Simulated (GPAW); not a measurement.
Runs of GPAW 26.7.0 on AgRh. Symmetry: P-6m2, No. 187, hexagonal system. Conventional cell: a = 2.778 Å, b = 2.778 Å, c = 4.809 Å, α = 90.00°, β = 90.00°, γ = 120.00°. Ag (site symmetry -6m2) is surrounded by 6 Ag at 2.78 Å and 6 Rh at 2.89 Å. Around Rh (site symmetry -6m2) lie 6 Rh at 2.78 Å and 6 Ag at 2.89 Å. The cell comes from a database or a generator and needn't be the stable form of this composition.

| level | potentials or basis | cell | smearing | smearing order | gap on the mesh (eV) | pressure (GPa) |
| --- | --- | --- | --- | --- | --- | --- |
| RPBE+D4 | the program's PAW data sets (release 1.2.1) made for this functional, pw | atoms moved at random, drawn with an rms of 0.1 Å | methfessel-paxton 0.1 eV | 1 | none | (a) |
| PBE | GPAW PAW data sets (gpaw-data 1.2.1), pw | as given | gaussian 0.1 eV | - | none | -1.7 |
| PBE | GPAW PAW data sets (gpaw-data 1.2.1), pw | as given | gaussian 0.05 eV | - | none | -1.7 |
| PBEsol | PAW data sets generated in the run's folder for this functional, pw | as given | gaussian 0.02 eV | - | none | -9.8 |

Alike in all rows: task single point; no spin polarisation; k mesh 11 × 11 × 6; cutoff (eV) 600.

Task: Fill in the values left out.

Result: (a) -8.5.

Caveats: this smearing can pin the Fermi level at a band edge (some runs); pairwise dispersion overbinds metals, which lowers pressure and volume (some runs).

A k mesh can miss the band edges, and the runs leave out spin-orbit coupling on Ag, Rh.

A gap of «none» marks a metal or a gap under the smearing width.

Wall-clock times with 2 atoms in the input: PBE single point (2 runs), 28 s each; PBEsol single point, 33 s; RPBE+D4 single point, 2.8 min. They ran on one thread of Arm Neoverse V2. Each time covers all that its run computed. The hosts were shared with other jobs.
